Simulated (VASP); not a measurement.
# GaP (P1) in VASP: settings compared

The runs below take GaP through relaxation of cell and atoms, relaxation of the atoms, with PBE, PBE+MBD-FI.

Everything below comes from runs of VASP 6.6.1. Logs are shortened: lines on timing, memory, paths and dates and some standing lists are left out, and cuts for length are marked.

## 1. The cell of the first run

The typed cell holds 8 atoms: a = 3.886 Å, b = 6.731 Å, c = 6.811 Å, α = 109.23°, β = 90.00°, γ = 90.00°.

The cell comes from a database or a generator and needn't be the stable form of this composition.

## 2. Relaxation of cell and atoms, PBE (all atoms moved at random, sigma 0.02 Å a component)

INCAR reads:

```
SYSTEM = GaP
PREC = Accurate ; ENCUT = 600
EDIFF = 1E-6 ; ISMEAR = 0
SIGMA = 0.05 ; LREAL = .FALSE.
LASPH = .TRUE. ; NELM = 100
ALGO = Normal ; ISIF = 3
LWAVE = .FALSE. ; LCHARG = .FALSE.
GGA = PE ; IBRION = 2
NSW = 40 ; EDIFFG = -0.01
```

KPOINTS reads:

```
Automatic mesh
0
G
  5 3 3
  0 0 0
```

POSCAR reads:

```
GaP
1.0
   -1.9430151800      3.3654010000      0.0000000000
   -5.8290455300     -3.3654010000      0.0000000000
    1.9430151800      1.1218003300      6.4308101000
Ga P
4 4
Direct
    0.5052441300      0.9323193600      0.3070268000
    0.9963628500      0.4375105300      0.3016468500
    0.4972618200      0.0622206500      0.6955411500
    0.0077613800      0.5685903300      0.6984201200
    0.4993949500      0.5583820600      0.1726552300
    0.9999106500      0.0574051300      0.1724105900
    0.4944898600      0.4428741100      0.8265567600
    0.9995743600      0.9406978400      0.8257425000
```

Potentials or basis: VASP PAW PBE potentials, release 64 (Ga_d, P).

Started as:

```console
> cat potpaw_PBE.64/Ga_d/POTCAR potpaw_PBE.64/P/POTCAR > POTCAR
> mpirun -np 1 vasp_std > vasp.out
```

OUTCAR:

```text
SYSTEM = GaP
   PREC = Accurate
   ENCUT = 600
   EDIFF = 1E-6
   ISMEAR = 0
   LREAL = .FALSE.
   LASPH = .TRUE.
   NELM = 100
   ISIF = 3
   GGA = PE
   IBRION = 2
   NSW = 40
   EDIFFG = -0.01

 ion  position               nearest neighbor table
   1  0.505  0.932  0.307-   5 2.38   6 2.40   6 2.43   3 2.50
   2  0.996  0.438  0.302-   5 2.37   5 2.39   6 2.42   4 2.55
   3  0.497  0.062  0.696-   8 2.38   8 2.40   7 2.42   1 2.50
   4  0.008  0.569  0.698-   7 2.35   8 2.37   7 2.44   2 2.55
   5  0.499  0.558  0.173-   7 2.23   2 2.37   1 2.38   2 2.39
   6  1.000  0.057  0.172-   8 2.23   1 2.40   2 2.42   1 2.43
   7  0.494  0.443  0.827-   5 2.23   4 2.35   3 2.42   4 2.44
   8  1.000  0.941  0.826-   6 2.23   4 2.37   3 2.38   3 2.40

  LATTYP: Found a simple monoclinic cell.
 ALAT       =     6.7308020088
 B/A-ratio  =     0.5773502689
 C/A-ratio  =     1.0119078902
 COS(beta)  =    -0.3294107465

  Lattice vectors:

 A1 = (  -5.8290455300,  -3.3654010000,   0.0000000000)
 A2 = (   1.9430151800,  -3.3654010000,   0.0000000000)
 A3 = (   1.9430151800,   1.1218003300,   6.4308101000)

Analysis of symmetry for initial positions (statically):
=====================================================================
 Subroutine PRICEL returns:
 Original cell was already a primitive cell.

 Routine SETGRP: Setting up the symmetry group for a
 simple monoclinic supercell.

 Subroutine GETGRP returns: Found  1 space group operations
 (whereof  1 operations were pure point group operations)
 out of a pool of  4 trial point group operations.

The static configuration has the point symmetry C_1 .

Analysis of symmetry for dynamics (positions and initial velocities):
=====================================================================
 Subroutine PRICEL returns:
 Original cell was already a primitive cell.

 Routine SETGRP: Setting up the symmetry group for a
 simple monoclinic supercell.

 Subroutine GETGRP returns: Found  1 space group operations
 (whereof  1 operations were pure point group operations)
 out of a pool of  4 trial point group operations.

The dynamic configuration has the point symmetry C_1 .

 Subroutine INISYM returns: Found  1 space group operations
 (whereof  1 operations are pure point group operations),
 and found     1 'primitive' translations

----------------------------------------------------------------------------------------

                                     Primitive cell

  volume of cell :     168.2049

  direct lattice vectors                    reciprocal lattice vectors
    -1.943015180  3.365401000  0.000000000    -0.128666005  0.222856058  0.000000000
    -5.829045530 -3.365401000  0.000000000    -0.128666005 -0.074285353  0.051833801
     1.943015180  1.121800330  6.430810100     0.000000000  0.000000000  0.155501404

  length of vectors
     3.886030350  6.730802009  6.810951660     0.257332010  0.157353098  0.155501404

  position of ions in fractional coordinates (direct lattice)
     0.505244130  0.932319360  0.307026800
     0.996362850  0.437510530  0.301646850
     0.497261820  0.062220650  0.695541150
     0.007761380  0.568590330  0.698420120
     0.499394950  0.558382060  0.172655230
     0.999910650  0.057405130  0.172410590
     0.494489860  0.442874110  0.826556760
     0.999574360  0.940697840  0.825742500

  ion indices of the primitive-cell ions
   primitive index   ion index
                 1           1
                 2           2
                 3           3
                 4           4
                 5           5
                 6           6
                 7           7
                 8           8

----------------------------------------------------------------------------------------

 KPOINTS: Automatic mesh

Automatic generation of k-mesh.
 Grid dimensions read from file:
 generate k-points for:    5    3    3

 Generating k-lattice:

  Cartesian coordinates                     Fractional coordinates (reciprocal lattice)
    -0.025733201  0.044571212  0.000000000     0.200000000  0.000000000  0.000000000
    -0.042888668 -0.024761784  0.017277934     0.000000000  0.333333333  0.000000000
     0.000000000  0.000000000  0.051833801     0.000000000  0.000000000  0.333333333

  Length of vectors
     0.051466402  0.052451033  0.051833801

  Shift w.r.t. Gamma in fractional coordinates (k-lattice)
     0.000000000  0.000000000  0.000000000

 Subroutine IBZKPT returns following result:
 ===========================================

 Found     23 irreducible k-points:

 Following reciprocal coordinates:
            Coordinates               Weight
  0.000000  0.000000  0.000000      1.000000
  0.200000  0.000000 -0.000000      2.000000
  0.400000  0.000000 -0.000000      2.000000
  0.000000  0.333333 -0.000000      2.000000
  0.200000  0.333333 -0.000000      2.000000
  0.200000 -0.333333 -0.000000      2.000000
[... 15 lines left out ...]
  0.400000 -0.333333  0.333333      2.000000
  0.400000  0.333333 -0.333333      2.000000
   k-points           NKPTS =     23   k-points in BZ     NKDIM =     23   number of bands    NBANDS=     43
   number of dos      NEDOS =    301   number of ions     NIONS =      8
   total plane-waves  NPLWV =  93312
   dimension x,y,z NGX =    32 NGY =   54 NGZ =   54
   dimension x,y,z NGXF=    64 NGYF=  108 NGZF=  108
   ions per type =               4   4
   NGX,Y,Z   is equivalent  to a cutoff of  13.69, 13.34, 13.18 a.u.
   NGXF,Y,Z  is equivalent  to a cutoff of  27.38, 26.68, 26.36 a.u.
 SYSTEM =  GaP
   PREC   = accura    normal or accurate (medium, high low for compatibility)
   ISTART =      0    job   : 0-new  1-cont  2-samecut
   ICHARG =      2    charge: 1-file 2-atom 10-const
   ISPIN  =      1    spin polarized calculation?
   LNONCOLLINEAR =      F non collinear calculations
   LSORBIT =      F    spin-orbit coupling
   LASPH  =      T    aspherical Exc in radial PAW
   ENCUT  =  600.0 eV  44.10 Ry    6.64 a.u.   7.76 13.44 13.60*2*pi/ulx,y,z
   NELM   =    100;   NELMIN=  2; NELMDL= -5     # of ELM steps
   EDIFF  = 0.1E-05   stopping-criterion for ELM
   LREAL  =      F    real-space projection
   EDIFFG = -.1E-01   stopping-criterion for IOM
   NSW    =     40    number of steps for IOM
   IBRION =      2    ionic relax: 0-MD 1-quasi-New 2-CG
   NFREE  =      1    steps in history (QN), initial steepest desc. (CG)
   ISIF   =      3    stress and relaxation
   ISYM   =      2    0-nonsym 1-usesym 2-fastsym
   POTIM  = 0.5000    time-step for ionic-motion
   TEBEG  =    0.0;   TEEND  =   0.0 temperature during run
   PSTRESS=    0.0 pullay stress
   NELECT =      72.0000    total number of electrons
   NUPDOWN=      -1.0000    fix difference up-down
   EMIN   =  10.00;   EMAX   =-10.00  energy-range for DOS
   EFERMI =   0.00;   METHOD = LEGACY
   ISMEAR =     0;   SIGMA  =   0.05  broadening in eV -4-tet -1-fermi 0-gaus
   EFERMI_NEDOS =   21; number of points for ismear=-14 and -15
   IALGO  =     38    algorithm
   IMIX   =      4    mixing-type and parameters
     AMIX     =   0.40;   BMIX     =  1.00
     AMIX_MAG =   1.60;   BMIX_MAG =  1.00
  volume/ion in A,a.u.               =      21.03       141.89
  Fermi-wavevector in a.u.,A,eV,Ry     =   1.233785  2.331515 20.711129  1.522225
  Thomas-Fermi vector in A             =   2.368501
   LORBIT       =      0    0 simple, 1 ext, 2 COOP (PROOUT), +10 PAW based schemes
   GGA     = PE    functional components
   LHFCALC =     F    Hartree Fock is set to
   AEXX    =    0.0000 exact exchange contribution
   IVDW    =     0    specifies the selected vdW correction
   LEPSILON=     F    determine dielectric tensor
   LRPA    =     F    only Hartree local field effects (RPA)
 conjugate gradient relaxation of ions
 non-spin polarized calculation
 Gauss-broadening in eV      SIGMA  =   0.05
  energy-cutoff  :      600.00
  volume of cell :      168.20
 maximum number of plane-waves:      5629
 NGX is ok and might be reduce to    32
   NGX = 15   NGY = 27   NGZ = 27

--------------------------------------- Ionic step        1  -------------------------------------------

 number of electron      72.0000001 magnetization

 Free energy of the ion-electron system (eV)
  ---------------------------------------------------
  ext. energy  EPLUGINS =         0.00000000
  ---------------------------------------------------
  free energy    TOTEN  =       -35.37358709 eV

  energy without entropy =      -35.37358709  energy(sigma->0) =      -35.37358709

------------------------ aborting loop because EDIFF is reached ----------------------------------------

  FORCE on cell =-STRESS in cart. coord.  units (eV):
  Direction    XX          YY          ZZ          XY          YZ          ZX
  --------------------------------------------------------------------------------------
  -------------------------------------------------------------------------------------
  Total        0.1725573      0.6721610     -0.5920645     -0.0105768      0.0559981     -0.1448380
  in kB        1.6436343      6.4024352     -5.6395041     -0.1007455      0.5333909     -1.3796039
  external PRESSURE =       0.8021885 kB  Pullay stress =       0.0000000 kB
[... 107 lines left out ...]
  FREE ENERGIE OF THE ION-ELECTRON SYSTEM (eV)
  ---------------------------------------------------
  free  energy   TOTEN  =       -35.4124258577 eV

  energy  without entropy=      -35.4124258577  energy(sigma->0) =      -35.41242586

[... ionic steps 4 to 18 ...]

--------------------------------------- Ionic step       19  -------------------------------------------

 number of electron      72.0000022 magnetization

------------------------ aborting loop because EDIFF is reached ----------------------------------------

  FORCE on cell =-STRESS in cart. coord.  units (eV):
  Direction    XX          YY          ZZ          XY          YZ          ZX
  --------------------------------------------------------------------------------------
  -------------------------------------------------------------------------------------
  Total       -0.0417009      0.0344606      0.0325107      0.0380453      0.0334119     -0.0070568
  in kB       -0.3973349      0.3283476      0.3097686      0.3625038      0.3183555     -0.0672390
  external PRESSURE =       0.0802604 kB  Pullay stress =       0.0000000 kB
[... 69 lines left out ...]
  energy  without entropy=      -35.4201498312  energy(sigma->0) =      -35.42014983

--------------------------------------- Ionic step       21  -------------------------------------------

 number of electron      72.0000023 magnetization

 Free energy of the ion-electron system (eV)
  ---------------------------------------------------
  ext. energy  EPLUGINS =         0.00000000
  ---------------------------------------------------
  free energy    TOTEN  =       -35.42018156 eV

  energy without entropy =      -35.42018156  energy(sigma->0) =      -35.42018156

 E-fermi :   4.8801     XC(G=0):  -9.6665

 val. band max:        4.6416739684   @ k =   0.0000   0.0000   0.0000
 cond. band min:       5.4386885924   @ k =   0.0000   0.0000   0.0000
 fundamental gap:      0.7970146239
 Fermi energy:         4.8801392340

 k-point     1 :       0.0000    0.0000    0.0000
  band No.  band energies     occupation
      1     -10.1435      2.00000
      2     -10.1276      2.00000
      3     -10.0839      2.00000
      4     -10.0700      2.00000
      5     -10.0160      2.00000
      6     -10.0158      2.00000
[... 1082 lines left out ...]
  FREE ENERGIE OF THE ION-ELECTRON SYSTEM (eV)
  ---------------------------------------------------
  free  energy   TOTEN  =       -35.4201815649 eV

  energy  without entropy=      -35.4201815649  energy(sigma->0) =      -35.42018156

 reached required accuracy - stopping structural energy minimisation
```

Run time: 15 min. Hardware: 1 thread of Intel Xeon 6975P-C (Granite Rapids), shared host; peak memory 0.39 GiB.

Results:

- Free energy: -35.4202 eV
- Relaxed volume: 21.02 Å³/atom
- Relaxed cell: a = 3.891 Å, b = 6.716 Å, c = 6.806 Å, α = 109.02°, β = 90.00°, γ = 90.00°
- Space group after relaxing (to 0.05 Å): R-3m (No. 166)
- Energy gained by relaxing: 5.8 meV/atom
- Ionic steps: 21
- Pressure after relaxing: 0.0 GPa
- Largest force after relaxing: 0.009 eV/Å
- Band gap on the k mesh: 0.80 eV

Forces on the atoms (eV/Å):
```
Ga   0.002 -0.002  0.005
Ga   0.005 -0.003  0.004
Ga  -0.002  0.000 -0.005
Ga  -0.005  0.005 -0.001
P   -0.001  0.008 -0.003
P   -0.001 -0.001 -0.009
P    0.002 -0.006  0.007
P    0.000 -0.002  0.002
```

Step by step:
```
step  energy change (eV)  largest force (eV/Å)  pressure (GPa)  volume (Å³)
   1              0.0000                0.7305            0.08       168.20
   2             -0.0388                0.1941           -0.02       168.46
   3             -0.0388                0.1860           -0.01       168.45
   4             -0.0454                0.0737           -0.16       168.45
   5             -0.0456                0.0450           -0.14       168.45
   6             -0.0461                0.0264            0.05       168.01
   7             -0.0461                0.0265            0.02       168.02
   8             -0.0462                0.0150            0.00       168.06
   9             -0.0462                0.0186            0.00       168.09
  10             -0.0462                0.0310           -0.04       168.14
  11             -0.0463                0.0262            0.02       168.11
  12             -0.0463                0.0190           -0.06       168.18
  13             -0.0464                0.0182           -0.07       168.22
  14             -0.0464                0.0169           -0.10       168.29
  15             -0.0464                0.0170           -0.01       168.26
  16             -0.0465                0.0179            0.02       168.22
  17             -0.0465                0.0209            0.04       168.14
  18             -0.0465                0.0198           -0.05       168.17
  19             -0.0465                0.0206            0.01       168.15
  20             -0.0466                0.0133           -0.01       168.15
  21             -0.0466                0.0093            0.00       168.13
```

Final structure:
```
Ga P
1.0
    -1.94548    3.36952    0.00007
    -5.81667   -3.35815    0.01071
     1.93000    1.11439    6.43033
Ga P
4 4
Direct
  0.50047 0.93538 0.30686
  0.99982 0.43560 0.30648
  0.49983 0.06441 0.69351
  0.99987 0.56460 0.69310
  0.49971 0.55731 0.17185
  0.00036 0.05741 0.17252
  0.50002 0.44257 0.82751
  0.99991 0.94272 0.82817
```

Caveat: an odd mesh through Γ misses points on the zone boundary, where band edges often lie.

(Part 1 of 2 ends here.)
